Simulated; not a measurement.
CdTe: random displacements

Method: DFT r2SCAN, scalar-relativistic, plane waves, PAW. The runs took a 520 eV cutoff, a Γ-centred 6×6×4 mesh and Gaussian smearing (0.05 eV). Spin–orbit coupling is left out, which matters for the heavy elements here. No spin polarisation. Energies are free energies at this smearing, counted from the undisturbed cell; pressure is positive in compression.

The starting cell (as given, not relaxed at this level; this wurtzite form isn't the usual structure):

```
Cd Te
1.0
     4.63327    0.00000    0.00000
    -2.31663    4.01253    0.00000
     0.00000    0.00000    7.60243
Cd Te
2 2
Direct
  0.33333 0.66667 0.00036
  0.66667 0.33333 0.50036
  0.33333 0.66667 0.37464
  0.66667 0.33333 0.87464
```

The atoms are displaced (Å, in the unstrained cell):

| atom | ux | uy | uz |
| --- | --- | --- | --- |
| Cd1 | 0.307 | -0.458 | -0.082 |
| Cd2 | -0.234 | 0.107 | -0.043 |
| Te3 | 0.071 | 0.011 | 0.392 |
| Te4 | -0.144 | 0.340 | -0.266 |

Strain (Voigt, engineering shear): (0.0032, -0.0888, -0.0308, -0.0243, 0.0391, 0.0304).

(1) What are the energy change, the stress and the forces?

Results:

(1) ΔE = 1066.4 meV/atom; stress (xx, yy, zz, yz, xz, xy; compression positive) (30.23, 11.78, 14.37, 2.82, -8.69, -11.89) GPa; gap on the mesh 1.15 eV.
```tsv
atom	Fx (eV/Å)	Fy	Fz
Cd1	-8.98	2.43	5.27
Cd2	3.70	-0.80	-0.56
Te3	-4.00	0.48	-3.18
Te4	9.28	-2.11	-1.53
```

Cost: 1 run of about 2.3 core-minutes, on AMD EPYC (Zen 3) (shared hosts).